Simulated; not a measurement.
## Does relaxation matter for the field gradients of Si3N4 with Ge replacing Si?

Start: a supercell of Si3N4 (space group P6_3/m) built from a COD entry (perhaps calculated rather than measured), with all atoms left at the host's positions.

Space group Pm (No. 6); a = 7.6044, b = 8.7189, c = 7.6044 Å, β = 120.00°.

| site | Wyckoff | site symmetry | x | y | z |
| --- | --- | --- | --- | --- | --- |
| Ge | 1b | m | 0.4061 | 0.5000 | 0.2315 |
| Si2 | 2c | 1 | 0.4061 | 0.1667 | 0.2315 |
| Si4 | 2c | 1 | 0.1746 | 0.3333 | 0.4061 |
| Si5 | 1a | m | 0.1746 | 0.0000 | 0.4061 |
| Si7 | 1b | m | 0.7685 | 0.5000 | 0.1746 |
| Si8 | 2c | 1 | 0.7685 | 0.1667 | 0.1746 |
| Si10 | 2c | 1 | 0.5939 | 0.3333 | 0.7685 |
| Si11 | 1a | m | 0.5939 | 0.0000 | 0.7685 |
| Si13 | 1b | m | 0.8254 | 0.5000 | 0.5939 |
| Si14 | 2c | 1 | 0.8254 | 0.1667 | 0.5939 |
| Si16 | 2c | 1 | 0.2315 | 0.3333 | 0.8254 |
| Si17 | 1a | m | 0.2315 | 0.0000 | 0.8254 |
| N19 | 1b | m | 0.2997 | 0.5000 | 0.9695 |
| N20 | 2c | 1 | 0.2997 | 0.1667 | 0.9695 |
| N22 | 2c | 1 | 0.3302 | 0.3333 | 0.2997 |
| N23 | 1a | m | 0.3302 | 0.0000 | 0.2997 |
| N25 | 1b | m | 0.0305 | 0.5000 | 0.3302 |
| N26 | 2c | 1 | 0.0305 | 0.1667 | 0.3302 |
| N28 | 2c | 1 | 0.7003 | 0.3333 | 0.0305 |
| N29 | 1a | m | 0.7003 | 0.0000 | 0.0305 |
| N31 | 1b | m | 0.6698 | 0.5000 | 0.7003 |
| N32 | 2c | 1 | 0.6698 | 0.1667 | 0.7003 |
| N34 | 2c | 1 | 0.9695 | 0.3333 | 0.6698 |
| N35 | 1a | m | 0.9695 | 0.0000 | 0.6698 |
| N37 | 1b | m | 0.6667 | 0.5000 | 0.3333 |
| N38 | 2c | 1 | 0.6667 | 0.1667 | 0.3333 |
| N40 | 2c | 1 | 0.3333 | 0.3333 | 0.6667 |
| N41 | 1a | m | 0.3333 | 0.0000 | 0.6667 |

One atom of each set is listed; the run and its k-mesh use a cell of 42 atoms with edges of 7.60, 7.60, 8.72 Å.

All values are calculated (DFT, PBE, plane waves and PAW, scalar-relativistic, 420 eV cutoff, Γ-centred 3×3×2 k-points, Fermi–Dirac smearing 0.01 eV), not measured.

The largest force at the start is 3.4 eV/Å. Relaxing the ions at fixed cell moves them by 0.097 Å at most (atom 37, N) and 0.034 Å rms.

```csv
site,moved (Å),first shell before,first shell after,V_zz before (10²¹ V/m²),η before
Ge,0.036,4 N at 1.73–1.74 Å,4 N at 1.82 Å,2.40,0.85
Si2,0.026,4 N at 1.73–1.74 Å,4 N at 1.71–1.73 Å,1.00,0.32
Si7,0.038,4 N at 1.73–1.74 Å,4 N at 1.72–1.73 Å,1.01,0.45
Si13,0.041,4 N at 1.73–1.74 Å,4 N at 1.71–1.74 Å,1.00,0.42
N19,0.053,"2 Si at 1.74 Å, 1 Ge at 1.74 Å","2 Si at 1.72 Å, 1 Ge at 1.82 Å",-5.49,0.10
N22,0.094,"2 Si at 1.74 Å, 1 Ge at 1.74 Å","2 Si at 1.71–1.72 Å, 1 Ge at 1.82 Å",-5.52,0.23
N23,0.029,3 Si at 1.74 Å,3 Si at 1.72–1.74 Å,-4.93,0.06
N25,0.029,3 Si at 1.74 Å,3 Si at 1.73 Å,-4.90,0.06
N37,0.097,"1 Ge at 1.73 Å, 2 Si at 1.73 Å","2 Si at 1.71–1.72 Å, 1 Ge at 1.82 Å",-5.59,0.17
N40,0.010,3 Si at 1.73 Å,3 Si at 1.72–1.73 Å,-4.89,0.01
```

Question: How do the gradients change?

Answer: 

```json
{"site": "Ge", "V_zz after": "2.91", "η after": "0.39", "change of V_zz": "+0.51"}
{"site": "Si2", "V_zz after": "0.95", "η after": "0.46", "change of V_zz": "-0.05"}
{"site": "Si7", "V_zz after": "0.86", "η after": "0.56", "change of V_zz": "-0.15"}
{"site": "Si13", "V_zz after": "1.34", "η after": "0.10", "change of V_zz": "+0.34"}
{"site": "N19", "V_zz after": "-5.67", "η after": "0.24", "change of V_zz": "-0.18"}
{"site": "N22", "V_zz after": "-5.69", "η after": "0.47", "change of V_zz": "-0.17"}
{"site": "N23", "V_zz after": "-4.65", "η after": "0.13", "change of V_zz": "+0.28"}
{"site": "N25", "V_zz after": "-4.79", "η after": "0.16", "change of V_zz": "+0.11"}
{"site": "N37", "V_zz after": "-5.85", "η after": "0.38", "change of V_zz": "-0.26"}
{"site": "N40", "V_zz after": "-4.76", "η after": "0.11", "change of V_zz": "+0.13"}
```

The largest change of V_zz is on Ge, from 2.40 to 2.91. The whole tensor moves most on N22, by 0.89 along its most changed direction. In per cent, |V_zz| changes by +21 on Ge, -15 to +33 on Si, -6 to +5 on N (all sites that start above 0.5). Where |V_zz| stays above 0.1, η moves most on Ge, from 0.85 to 0.39. The table leaves out 18 of the 28 sites, with |V_zz| up to 4.99; their tensors move by 0.31 at most along any direction. The statements above cover all sites. The host's own positions weren't relaxed first, so part of the change far from the defect can be the host's relaxation.

The defect repeats with the cell of 42 atoms, so it feels its images: sites between two images don't show the values beside a lone defect, and zeros or small values of η there can come from the images' arrangement. N and Si carry a gradient in the pure host already, so the values there aren't the defect's effect alone. The cell keeps the host's lattice, where the PBE pressure is 8 GPa.
Before: The neighbours have not yet relaxed around the defect (largest force 3.4 eV/Å), so the values at and beside it are those of a strained start, not of the defect in a real crystal.
After: The relaxation keeps the site symmetry m of the start, so the impurity can move only within its mirror plane; a start off the site could end lower.

Timing: of two timed runs behind this (inputs of 42 atoms), the shorter needed 2 min of wall time and the longer 5.5 min, on one thread of Arm Neoverse V1. Launch command: `dft run input.yaml --threads 1 --pin off --max-ram 3072MiB --backend cpu --events-out ev --progress --plain --runs-dir out`. The machines were shared with other jobs. The program was a development build.
